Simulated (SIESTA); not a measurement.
GaP:

```
Ga P
1.0
     3.84172    0.00000    0.00000
    -1.92086    3.32703    0.00000
     0.00000    0.00000    6.33293
Ga P
2 2
Direct
  0.33333 0.66667 0.00005
  0.66667 0.33333 0.50005
  0.33333 0.66667 0.37395
  0.66667 0.33333 0.87395
```

Measurements of this composition are mostly on another form, of space group No. 216.

| Quantity | Value |
| --- | --- |
| Program | SIESTA 5.4.2 |
| Task | relaxation of cell and atoms |
| Functional | PBE |
| Potentials or basis | PseudoDojo 0.4 standard (PBE files) |
| Basis | SZ (energy shift 0.002 Ry; radii capped at 9.5 bohr) |
| Grid cutoff | 800 Ry |
| Energy shift | 0.002 Ry |
| k mesh | 8 × 8 × 4 |
| Occupations | fermi-dirac, width 0.05 eV |
| Spin | no spin polarisation |

At the start: pressure 9.1 GPa; volume 20.24 Å³/atom.

Q: How do energy, volume and symmetry change on relaxing?

A: Over 13 steps the energy falls by 60.5 meV/atom and the volume is 22.60 Å³/atom (+11.7 %); space group P6_3mc (No. 186, to 0.05 Å).

Step by step:
| step | energy change (eV) | largest force (eV/Å) | pressure (GPa) | volume (Å³) |
| --- | --- | --- | --- | --- |
| 1 | 0.0000 | 0.0626 | 9.12 | 80.94 |
| 2 | -0.1305 | 0.0585 | 5.80 | 83.77 |
| 3 | -0.2287 | 0.2280 | 1.45 | 88.43 |
| 4 | -0.2073 | 0.3804 | -2.04 | 93.63 |
| 5 | -0.2348 | 0.2791 | 0.18 | 90.14 |
| 6 | 0.0766 | 1.3706 | -0.59 | 93.03 |
| 7 | -0.2403 | 0.1157 | -0.13 | 90.62 |
| 8 | -0.2275 | 0.3371 | -0.69 | 91.52 |
| 9 | -0.2416 | 0.0092 | 0.13 | 90.22 |
| 10 | -0.2404 | 0.1278 | 0.02 | 90.38 |
| 11 | -0.2417 | 0.0177 | 0.11 | 90.25 |
| 12 | -0.2418 | 0.0113 | 0.07 | 90.31 |
| 13 | -0.2419 | 0.0011 | 0.01 | 90.40 |

Final structure:
```xyz
4
Lattice="3.9873 -0.0001 0.0000 -1.9937 3.4531 0.0000 0.0000 0.0000 6.5655" Properties=species:S:1:pos:R:3 pbc="T T T"
Ga    0.0000    2.3020    0.0006
Ga    1.9936    1.1510    3.2834
P     0.0000    2.3020    2.4549
P     1.9936    1.1510    5.7377
```

Caveat: the basis has no polarisation orbitals; the basis of atomic orbitals isn't converged, which shifts pressures, moduli and gaps.

The PBE cell relaxation behind this (4 atoms in its input) took 5.3 min (wall time) on one thread of Arm Neoverse V1. The command was `siesta < GaP.fdf > GaP.out 2>&1`. The host was shared, so the time is rough.
